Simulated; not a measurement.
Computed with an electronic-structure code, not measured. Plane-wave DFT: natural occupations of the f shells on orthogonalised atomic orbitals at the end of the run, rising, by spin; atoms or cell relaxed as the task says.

```
cell
1.0
     4.6219   -4.6219    0.0000
    -4.6219   -4.6219    0.0000
     0.0000    4.6219   -6.0927
Pr Mg F
1 7 16
Direct
  0.6250 0.1250 0.2500
  0.3624 0.8624 0.7248
  0.1250 0.6250 0.2500
  0.8876 0.3876 0.7752
  0.9944 0.9944 0.9888
  0.7544 0.7544 0.5089
  0.4956 0.4956 0.9911
  0.2556 0.2556 0.5112
  0.4713 0.7570 0.9427
  0.2445 0.5462 0.4889
  0.0055 0.3073 0.0111
  0.7787 0.0643 0.5573
  0.9588 0.1250 0.2500
  0.6754 0.8773 0.7545
  0.4333 0.6250 0.2500
  0.1709 0.3727 0.7455
  0.7787 0.4930 0.5573
  0.4713 0.1857 0.9427
  0.2445 0.9427 0.4889
  0.0055 0.7038 0.0111
  0.2912 0.1250 0.2500
  0.0791 0.8773 0.7545
  0.8167 0.6250 0.2500
  0.5746 0.3727 0.7455
```

Starting moments (μB): Pr 2; others 0.

- cell charge: 1 e
- spin: collinear
- scf start: searched state
- lower state search: off
- functional: r2SCAN
- wave cutoff: 500 eV
- k mesh: 2, 2, 2
- k shift: 0, 0, 0 mesh steps
- gaussian smearing: 0.02 eV
- task: relax atoms

Results:

```
shell atom  shell element  shell spin  shell occupation 1 (e)  shell occupation 2 (e)  shell occupation 3 (e)  shell occupation 4 (e)  shell occupation 5 (e)  shell occupation 6 (e)  shell occupation 7 (e)
         1             Pr          up                       0                    0.02                    0.04                    0.05                    0.06                    0.99                    0.99
         1             Pr        down                       0                    0.02                    0.02                    0.02                    0.04                    0.05                    0.06
```

Caveats: 4f shell without a U, which puts 4f levels too near the Fermi level; occupations loosely converged; open f or d shells may hold a state above the lowest; the supercell is small; a known weakness of the program can leave open 4f or 5f shells on a higher state.

The r2SCAN phonon run behind this took 63 s of wall time on 8 threads of Intel Xeon at 2.7 GHz, with a peak memory of 6.9 GiB. Command: `dft run input.yaml --threads 8 --pin off --max-ram 14336MiB --backend cpu --events-out ev --progress --plain --runs-dir out`. The host was shared with other jobs. The program was a development build.
